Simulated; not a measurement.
MnPt (P4/mmm): spiral energies by the generalised Bloch theorem

The source of the geometry is a structure as deposited in COD; atoms and cell stay fixed.

Functional, mesh and filling: PBE, 12×12×8 k mesh, Fermi–Dirac smearing of 0.05 eV. PAW means the program on its default frozen-core files; LAPW is all-electron LAPW. Site moments are integrated in spheres about the atoms, whose radii differ between the methods.

The first input and its command:

```yaml
crystal:
  lattice:
    - [2.83, 0.0, 0.0]
    - [0.0, 2.83, 0.0]
    - [0.0, 0.0, 3.66]
  atoms:
    - { symbol: Mn, position: [0.0, 0.0, 0.0], spin: 3.7, spin_axis: [1.0, 0.0, 0.0] }
    - { symbol: Pt, position: [0.5, 0.5, 0.5], spin: 0.4, spin_axis: [1.0, 0.0, 0.0] }
magnetization:
  noncollinear: true
  spin_spiral: { q: [0.0, 0.0, 0.0] }
kpoints:
  mp_grid: { grid: [12, 12, 8] }
scf:
  occupations: { method: fermi_dirac, width: 0.05 }
  lower_state_search: "off"
hamiltonian:
  xc: pbe
  pseudopotentials: { kind: paw }
output:
  eigenvalues: false
```

Command: `dft run input.yaml --threads 2 --pin off --max-ram 5120MiB --backend cpu --events-out ev --progress --plain --runs-dir out`

The input for «spiral at 0.333 of the way from Γ to X» by LAPW differs from it in these lines, output keys apart:

```diff
-  spin_spiral: { q: [0.0, 0.0, 0.0] }
+  spin_spiral: { q: [0.0, 0.1666666667, 0.0] }
-  pseudopotentials: { kind: paw }
+  pseudopotentials: { kind: all_electron, lapw: { basis_error: 0.001 } }
```

Flat spirals without spin–orbit coupling: moments start in the xy plane and turn about z by q·R from cell to cell, and their directions inside a cell are free. q runs from Γ to X = (0.000, 0.500, 0.000) in reciprocal cell vectors. Energies count from each method's run at q = 0. Each q is a vector of the k mesh, and the mesh is shifted by q/2 where needed, so that both spin components are sampled on the same points as at q = 0. In the program a GGA is taken by the program's default for non-collinear spins.

| fraction of Γ–X | q (1/Å) | ΔF PAW (meV/cell) | ΔF LAPW (meV/cell) | largest moment, PAW (μB) |
| --- | --- | --- | --- | --- |
| 0.000 | 0.000 | 0.0 | 0.0 | 3.74 |
| 0.167 | 0.185 | ? | – | 3.74 |
| 0.333 | 0.370 | -62.7 | -62.6 | 3.74 |
| 0.500 | 0.555 | -114.5 | – | 3.72 |
| 0.667 | 0.740 | ? | – | 3.71 |
| 0.833 | 0.925 | -210.1 | – | 3.69 |
| 1.000 | 1.110 | -225.9 | -225.4 | 3.69 |

Fill in "ΔF PAW (meV/cell)" for the row "0.167".

-19.9.

Give the missing entry: row "0.667", column "ΔF PAW (meV/cell)".

-169.3.

The lowest point lies at 1.000 of the way, 225.9 meV/cell under q = 0, so the antiferromagnetic state at the zone boundary wins along this line.

The line ends at half a reciprocal vector. Fit ΔF(f) = A₁(1 − cos πf) + A₂(1 − cos 2πf) to the PAW points, leaving out f = 0.833. What does it give?

A₁ = -112.2 and A₂ = -2.1 meV/cell, with a worst miss of 3.7 meV. At f = 0.833 the fit gives -210.3 meV against the computed -210.1. In a Heisenberg model A₁ and A₂ sum the couplings to the first and second lattice planes normal to q.

A further pair of PAW runs: spiral at 0.833 of the way from Γ to X, mesh halved and not shifted, against the same at q = 0. What is the energy difference?

-216.8 meV/cell, with a largest moment of 3.71 μB. The halved mesh isn't converged.

The runs typed with the search for lower states off end where their start leads. Spin–orbit coupling is left out although heavy atoms are present. The magnetic state is the one that this cell and start allow. It needn't be the compound's measured order, which may need a larger cell or be absent.

Time and hardware: 12 timed runs behind this (inputs of 2 atoms) needed 7.8 s to 11 min of wall time each (median 56 s), on 2 threads of Arm Neoverse V2. The hosts were shared, so the times are rough. The program was a development build.
